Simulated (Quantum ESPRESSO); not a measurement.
# HgF3 (Fm-3m) in Quantum ESPRESSO: reference runs

Reference runs on HgF3: the cell as given and a disturbed copy.

Everything below comes from runs of Quantum ESPRESSO 7.5. Logs are shortened: lines on timing, memory, paths and dates and some standing lists are left out, and cuts for length are marked.

## 1. The structure

It takes space group Fm-3m (No. 225, cubic). Conventional cell: a = 5.726 Å, b = 5.726 Å, c = 5.726 Å, α = 90.00°, β = 90.00°, γ = 90.00°. Hg (site symmetry m-3m) has 8 F at 2.48 Å as nearest neighbours. F (site symmetry m-3m) has 8 F at 2.48 Å as nearest neighbours. Around F (site symmetry -43m) lie 4 Hg at 2.48 Å and 4 F at 2.48 Å.

The cell comes from a database or a generator and needn't be the stable form of this composition.

## 2. Single point, PBE

pw.in reads:

```
&CONTROL
  calculation = 'scf'
  prefix = 'pwscf'
  outdir = './tmp'
  pseudo_dir = './pseudo'
  tprnfor = .true.
  tstress = .true.
  disk_io = 'low'
/
&SYSTEM
  ibrav = 0
  nat = 4
  ntyp = 2
  ecutwfc = 60
  ecutrho = 440
  nbnd = 29
  occupations = 'smearing'
  smearing = 'fd'
  degauss = 0.00367493
/
&ELECTRONS
  conv_thr = 8d-10
  electron_maxstep = 120
  mixing_beta = 0.5
/
ATOMIC_SPECIES
Hg   200.5920 Hg_ONCV_PBE-1.0.oncvpsp.upf
F     18.9984 f_pbe_v1.4.uspp.F.UPF
CELL_PARAMETERS angstrom
   0.0000000000    2.8631710000    2.8631710000
   2.8631710000    0.0000000000    2.8631710000
   2.8631710000    2.8631710000    0.0000000000
ATOMIC_POSITIONS crystal
Hg     0.0000000000    0.0000000000    0.0000000000
F      0.5000000000    0.5000000000    0.5000000000
F      0.7500000000    0.7500000000    0.7500000000
F      0.2500000000    0.2500000000    0.2500000000
K_POINTS automatic
8 8 8 0 0 0
```

pp_density.in reads:

```
&INPUTPP
  prefix = 'pwscf'
  outdir = './tmp'
  filplot = 'density.dat'
  plot_num = 0
/
&PLOT
  nfile = 1
  filepp(1) = 'density.dat'
  iflag = 3
  output_format = 6
  fileout = 'density.cube'
/
```

pp_potential.in reads:

```
&INPUTPP
  prefix = 'pwscf'
  outdir = './tmp'
  filplot = 'potential.dat'
  plot_num = 11
/
&PLOT
  nfile = 1
  filepp(1) = 'potential.dat'
  iflag = 3
  output_format = 6
  fileout = 'potential.cube'
/
```

Potentials or basis: SSSP 1.3 efficiency PBE.

Launch:

```console
$ OMP_NUM_THREADS=1 pw.x -in pw.in > pw.out
$ OMP_NUM_THREADS=1 pp.x -in pp_density.in > pp_density.out
$ OMP_NUM_THREADS=1 pp.x -in pp_potential.in > pp_potential.out
```

pw.out:

```text
This program is part of the open-source Quantum ESPRESSO suite
     for quantum simulation of materials; please cite
[... 6 lines left out ...]
     using ibrav=0 with symmetry is DISCOURAGED, use correct ibrav instead

     G-vector sticks info
     --------------------
     sticks:   dense  smooth     PW     G-vecs:    dense   smooth      PW
     Sum        1789     955    295                49493    19795    3287

     Using Slab Decomposition

     bravais-lattice index     =            0
     lattice parameter (alat)  =       7.6518  a.u.
     unit-cell volume          =     316.7878 (a.u.)^3
     number of atoms/cell      =            4
     number of atomic types    =            2
     number of electrons       =        41.00
     number of Kohn-Sham states=           29
     kinetic-energy cutoff     =      60.0000  Ry
     charge density cutoff     =     440.0000  Ry
     scf convergence threshold =      8.0E-10
     mixing beta               =       0.5000
     number of iterations used =            8  plain     mixing
     Exchange-correlation=  SLA  PW   PBX  PBC
                           (   1   4   3   4   0   0   0)

     celldm(1)=   7.651757  celldm(2)=   0.000000  celldm(3)=   0.000000
     celldm(4)=   0.000000  celldm(5)=   0.000000  celldm(6)=   0.000000

     crystal axes: (cart. coord. in units of alat)
               a(1) = (   0.000000   0.707107   0.707107 )
               a(2) = (   0.707107   0.000000   0.707107 )
               a(3) = (   0.707107   0.707107   0.000000 )

     reciprocal axes: (cart. coord. in units 2 pi/alat)
               b(1) = ( -0.707107  0.707107  0.707107 )
               b(2) = (  0.707107 -0.707107  0.707107 )
               b(3) = (  0.707107  0.707107 -0.707107 )

     PseudoPot. # 1 for Hg read from file:
     Hg_ONCV_PBE-1.0.oncvpsp.upf
     Pseudo is Norm-conserving, Zval = 20.0
     Generated using ONCVPSP code by D. R. Hamann
     Using radial grid of 1262 points,  8 beta functions with:
                l(1) =   0
                l(2) =   0
                l(3) =   1
                l(4) =   1
                l(5) =   2
                l(6) =   2
                l(7) =   3
                l(8) =   3

     PseudoPot. # 2 for F  read from file:
     f_pbe_v1.4.uspp.F.UPF
     Pseudo is Ultrasoft, Zval =  7.0
     Generated by new atomic code, or converted to UPF format
     Using radial grid of  799 points,  4 beta functions with:
                l(1) =   0
                l(2) =   0
                l(3) =   1
                l(4) =   1
     Q(r) pseudized with  8 coefficients,  rinner =    0.950   0.950   0.950

     atomic species   valence    mass     pseudopotential
     Hg               20.00   200.59200     Hg( 1.00)
     F                 7.00    18.99840     F ( 1.00)

     48 Sym. Ops., with inversion, found

   Cartesian axes

     site n.     atom                  positions (alat units)
         1        Hg     tau(   1) = (   0.0000000   0.0000000   0.0000000  )
         2        F      tau(   2) = (   0.7071068   0.7071068   0.7071068  )
         3        F      tau(   3) = (   1.0606602   1.0606602   1.0606602  )
         4        F      tau(   4) = (   0.3535534   0.3535534   0.3535534  )

     number of k points=    29  Fermi-Dirac smearing, width (Ry)=  0.0037
                       cart. coord. in units 2pi/alat
        k(    1) = (   0.0000000   0.0000000   0.0000000), wk =   0.0039062
        k(    2) = (   0.0883883   0.0883883  -0.0883883), wk =   0.0312500
        k(    3) = (   0.1767767   0.1767767  -0.1767767), wk =   0.0312500
        k(    4) = (   0.2651650   0.2651650  -0.2651650), wk =   0.0312500
        k(    5) = (  -0.3535534  -0.3535534   0.3535534), wk =   0.0156250
        k(    6) = (   0.1767767   0.0000000   0.0000000), wk =   0.0234375
[... 21 lines left out ...]
        k(   28) = (  -0.7071068   0.1767767  -0.0000000), wk =   0.0468750
        k(   29) = (  -0.7071068   0.3535534   0.0000000), wk =   0.0234375

     Dense  grid:    49493 G-vectors     FFT dimensions: (  54,  54,  54)

     Smooth grid:    19795 G-vectors     FFT dimensions: (  40,  40,  40)

     Initial potential from superposition of free atoms

     starting charge      40.9999, renormalised to      41.0000
     Starting wfcs are   22 randomized atomic wfcs +    7 random wfcs

     Self-consistent Calculation

     iteration #  1     ecut=    60.00 Ry     beta= 0.50
     Davidson diagonalization with overlap
     ethr =  1.00E-02,  avg # of iterations =  6.5

     total energy              =    -455.18905103 Ry
     estimated scf accuracy    <       1.13946516 Ry
[... 78 lines left out ...]
     iteration # 13     ecut=    60.00 Ry     beta= 0.50
     Davidson diagonalization with overlap
     ethr =  8.64E-12,  avg # of iterations =  1.8

     End of self-consistent calculation

          k = 0.0000 0.0000 0.0000 (  2445 PWs)   bands (ev):

  -105.0419 -53.3554 -53.3554 -53.3554 -14.3035 -13.2606 -12.3407   2.0031
     2.0031   2.0031   3.3997   3.3997   4.9286   4.9286   4.9286   6.3443
     6.3443   6.3443   6.4258   6.4258   6.4258   8.2966  19.6758  19.6758
    19.6758  25.4697  25.4697  27.5861  27.5861
[... 129 lines left out ...]
  -105.0419 -53.3564 -53.3561 -53.3558 -13.6050 -13.5544 -12.7655   2.2941
     2.8559   2.8757   2.9979   3.1912   3.6884   4.1868   4.6955   4.8197
     5.9659   6.3598   6.6337   6.7511   6.8023  11.3515  17.6184  18.7120
    19.7830  24.4439  26.0259  26.2782  28.2661

          k =-0.7071 0.0000 0.0000 (  2466 PWs)   bands (ev):

  -105.0419 -53.3566 -53.3559 -53.3559 -13.6548 -13.4841 -12.7871   2.3882
     3.0154   3.0154   3.2922   3.2922   3.5228   3.5832   4.0702   5.6616
     5.7958   6.3847   6.3847   6.8077   6.8077  11.3384  16.9646  20.1460
    20.1460  23.9350  24.5015  26.1471  29.8493
[... 38 lines left out ...]
  -105.0419 -53.3563 -53.3562 -53.3558 -13.6547 -13.5427 -12.7266   2.2716
     2.7339   2.7522   3.0500   3.2992   3.6219   4.2969   4.6045   5.0935
     5.9349   6.3492   6.6442   6.7498   6.7970  11.3079  17.8468  18.4493
    19.4612  24.9428  26.2445  26.6713  27.5443

          k =-0.7071 0.1768-0.0000 (  2480 PWs)   bands (ev):

  -105.0419 -53.3565 -53.3560 -53.3559 -13.6304 -13.5097 -12.7852   2.2582
     2.9992   3.0196   3.0356   3.1963   3.7327   3.8676   4.3689   5.2141
     5.7581   6.4193   6.5992   6.7803   6.8121  11.3577  17.3054  19.4337
    19.7749  24.4075  25.1838  26.1798  28.4637

          k =-0.7071 0.3536 0.0000 (  2488 PWs)   bands (ev):

  -105.0419 -53.3562 -53.3562 -53.3559 -13.5707 -13.5707 -12.7834   2.1192
     2.9256   3.0237   3.0964   3.0964   3.7382   4.4819   4.4819   4.6701
     5.7240   6.4503   6.7453   6.7743   6.7743  11.3781  18.2257  18.2257
    19.4451  24.9433  26.0019  26.0019  27.5594

     the Fermi energy is     6.9716 ev

!    total energy              =    -455.74240309 Ry
     estimated scf accuracy    <          1.1E-11 Ry
     smearing contrib. (-TS)   =      -0.00494783 Ry
     internal energy E=F+TS    =    -455.73745525 Ry

     The total energy is F=E-TS. E is the sum of the following terms:
     one-electron contribution =    -185.32535373 Ry
     hartree contribution      =     110.68596197 Ry
     xc contribution           =     -55.24729941 Ry
     ewald contribution        =    -325.85076408 Ry

     convergence has been achieved in  13 iterations

     Forces acting on atoms (cartesian axes, Ry/au):

     atom    1 type  1   force =     0.00000000    0.00000000    0.00000000
     atom    2 type  2   force =     0.00000000    0.00000000    0.00000000
     atom    3 type  2   force =     0.00000000   -0.00000000   -0.00000000
     atom    4 type  2   force =     0.00000000    0.00000000    0.00000000

     Total force =     0.000000     Total SCF correction =     0.000000

     Computing stress (Cartesian axis) and pressure

          total   stress  (Ry/bohr**3)                   (kbar)     P=       10.52
   0.00007153  -0.00000000   0.00000000           10.52       -0.00        0.00
  -0.00000000   0.00007153   0.00000000           -0.00       10.52        0.00
   0.00000000   0.00000000   0.00007153            0.00        0.00       10.52

=------------------------------------------------------------------------------=
   JOB DONE.
=------------------------------------------------------------------------------=
```

pp_density.out:

```text
This program is part of the open-source Quantum ESPRESSO suite
     for quantum simulation of materials; please cite
[... 5 lines left out ...]

     IMPORTANT: XC functional enforced from input :
     Exchange-correlation= PBE
                           (   1   4   3   4   0   0   0)
     Any further DFT definition will be discarded
     Please, verify this is what you really want

     G-vector sticks info
     --------------------
     sticks:   dense  smooth     PW     G-vecs:    dense   smooth      PW
     Sum        1789     955    295                49493    19795    3287

     Using Slab Decomposition

     Calling punch_plot, plot_num =   0
     Writing data to file  density.dat
     Reading data from file  density.dat

     Writing data to be plotted to file density.cube
     Plot Type: 3D                     Output format: Gaussian cube

=------------------------------------------------------------------------------=
   JOB DONE.
=------------------------------------------------------------------------------=
```

pp_potential.out:

```text
This program is part of the open-source Quantum ESPRESSO suite
     for quantum simulation of materials; please cite
[... 5 lines left out ...]

     IMPORTANT: XC functional enforced from input :
     Exchange-correlation= PBE
                           (   1   4   3   4   0   0   0)
     Any further DFT definition will be discarded
     Please, verify this is what you really want

     G-vector sticks info
     --------------------
     sticks:   dense  smooth     PW     G-vecs:    dense   smooth      PW
     Sum        1789     955    295                49493    19795    3287

     Using Slab Decomposition

     Calling punch_plot, plot_num =  11
     Writing data to file  potential.dat
     Reading data from file  potential.dat

     Writing data to be plotted to file potential.cube
     Plot Type: 3D                     Output format: Gaussian cube

=------------------------------------------------------------------------------=
   JOB DONE.
=------------------------------------------------------------------------------=
```

Run time: 55 s. Hardware: 1 thread of Arm Neoverse V1, shared host; peak memory 0.15 GiB.

Results:

| Quantity | Value |
| --- | --- |
| Free energy | -6200.6913 eV |
| Pressure | 1.1 GPa |
| Band gap on the k mesh | none (metal or under the smearing width) |

Caveat: an odd number of electrons without spin polarisation forces a metal; a magnetic or distorted state may lie lower.

## 3. Single point, PBE (atoms moved at random, drawn with an rms of 0.05 Å)

Changes to pw.in since step 2:

```diff
@@ -7,3 +7,3 @@
   tstress = .true.
-  disk_io = 'low'
+  disk_io = 'nowf'
 /
@@ -33,6 +33,6 @@
 ATOMIC_POSITIONS crystal
-Hg     0.0000000000    0.0000000000    0.0000000000
-F      0.5000000000    0.5000000000    0.5000000000
-F      0.7500000000    0.7500000000    0.7500000000
-F      0.2500000000    0.2500000000    0.2500000000
+Hg     0.0125830000    0.0002280000   -0.0084320000
+F      0.4993640000    0.4945330000    0.5103970000
+F      0.7627580000    0.7357030000    0.7376920000
+F      0.2636780000    0.2487450000    0.2377080000
 K_POINTS automatic
```

Potentials or basis: SSSP 1.3 efficiency PBE.

Launch:

```console
$ OMP_NUM_THREADS=1 pw.x -in pw.in > pw.out
```

pw.out:

```text
This program is part of the open-source Quantum ESPRESSO suite
     for quantum simulation of materials; please cite
         "P. Giannozzi et al., J. Phys.:Condens. Matter 21 395502 (2009);
         "P. Giannozzi et al., J. Phys.:Condens. Matter 29 465901 (2017);
         "P. Giannozzi et al., J. Chem. Phys. 152 154105 (2020);
     in publications or presentations arising from this work. More details at

     G-vector sticks info
     --------------------
     sticks:   dense  smooth     PW     G-vecs:    dense   smooth      PW
     Sum        1789     955    295                49493    19795    3287

     Using Slab Decomposition

     bravais-lattice index     =            0
     lattice parameter (alat)  =       7.6518  a.u.
     unit-cell volume          =     316.7878 (a.u.)^3
     number of atoms/cell      =            4
     number of atomic types    =            2
     number of electrons       =        41.00
     number of Kohn-Sham states=           29
     kinetic-energy cutoff     =      60.0000  Ry
     charge density cutoff     =     440.0000  Ry
     scf convergence threshold =      8.0E-10
     mixing beta               =       0.5000
     number of iterations used =            8  plain     mixing
     Exchange-correlation=  SLA  PW   PBX  PBC
                           (   1   4   3   4   0   0   0)

     celldm(1)=   7.651757  celldm(2)=   0.000000  celldm(3)=   0.000000
     celldm(4)=   0.000000  celldm(5)=   0.000000  celldm(6)=   0.000000

     crystal axes: (cart. coord. in units of alat)
               a(1) = (   0.000000   0.707107   0.707107 )
               a(2) = (   0.707107   0.000000   0.707107 )
               a(3) = (   0.707107   0.707107   0.000000 )

[... 43 lines left out ...]

     number of k points=   260  Fermi-Dirac smearing, width (Ry)=  0.0037

     Number of k-points >= 100: set verbosity='high' to print them.

     Dense  grid:    49493 G-vectors     FFT dimensions: (  54,  54,  54)

     Smooth grid:    19795 G-vectors     FFT dimensions: (  40,  40,  40)

     Initial potential from superposition of free atoms

     starting charge      40.9999, renormalised to      41.0000
     Starting wfcs are   22 randomized atomic wfcs +    7 random wfcs

     Self-consistent Calculation

     iteration #  1     ecut=    60.00 Ry     beta= 0.50
     Davidson diagonalization with overlap
     ethr =  1.00E-02,  avg # of iterations =  6.7

     total energy              =    -455.18818642 Ry
     estimated scf accuracy    <       1.13968770 Ry
[... 78 lines left out ...]
     iteration # 13     ecut=    60.00 Ry     beta= 0.50
     Davidson diagonalization with overlap
     ethr =  1.94E-11,  avg # of iterations =  1.0

     End of self-consistent calculation

     Number of k-points >= 100: set verbosity='high' to print the bands.

     the Fermi energy is     6.9802 ev

!    total energy              =    -455.74152791 Ry
     estimated scf accuracy    <          2.8E-11 Ry
     smearing contrib. (-TS)   =      -0.00501173 Ry
     internal energy E=F+TS    =    -455.73651618 Ry

     The total energy is F=E-TS. E is the sum of the following terms:
     one-electron contribution =    -185.53686276 Ry
     hartree contribution      =     110.79674489 Ry
     xc contribution           =     -55.25000035 Ry
     ewald contribution        =    -325.74639795 Ry

     convergence has been achieved in  13 iterations

     Forces acting on atoms (cartesian axes, Ry/au):

     atom    1 type  1   force =    -0.00395289   -0.00069100   -0.00102330
     atom    2 type  2   force =    -0.00669997   -0.00260560    0.00229673
     atom    3 type  2   force =     0.00689458    0.00123952    0.00145740
     atom    4 type  2   force =     0.00375829    0.00205709   -0.00273083

     Total force =     0.012293     Total SCF correction =     0.000004

     Computing stress (Cartesian axis) and pressure

          total   stress  (Ry/bohr**3)                   (kbar)     P=       12.96
   0.00007995   0.00002201   0.00000023           11.76        3.24        0.03
   0.00002201   0.00009188   0.00002000            3.24       13.52        2.94
   0.00000023   0.00002000   0.00009239            0.03        2.94       13.59

=------------------------------------------------------------------------------=
   JOB DONE.
=------------------------------------------------------------------------------=
```

It took 7.1 min on 1 thread of Arm Neoverse V1, shared host; peak memory 0.4 GiB.

What came out:

- Free energy: -6200.6794 eV
- Pressure: 1.3 GPa
- Largest force: 0.194 eV/Å
- Band gap on the k mesh: none (metal or under the smearing width)

Forces on the atoms (eV/Å):
```
Hg  -0.102 -0.018 -0.026
F   -0.172 -0.067  0.059
F    0.177  0.032  0.037
F    0.097  0.053 -0.070
```

Stress tensor (GPa, compression positive):
```
1.18 0.32 0.00
0.32 1.35 0.29
0.00 0.29 1.36
```

Caveat: an odd number of electrons without spin polarisation forces a metal; a magnetic or distorted state may lie lower.
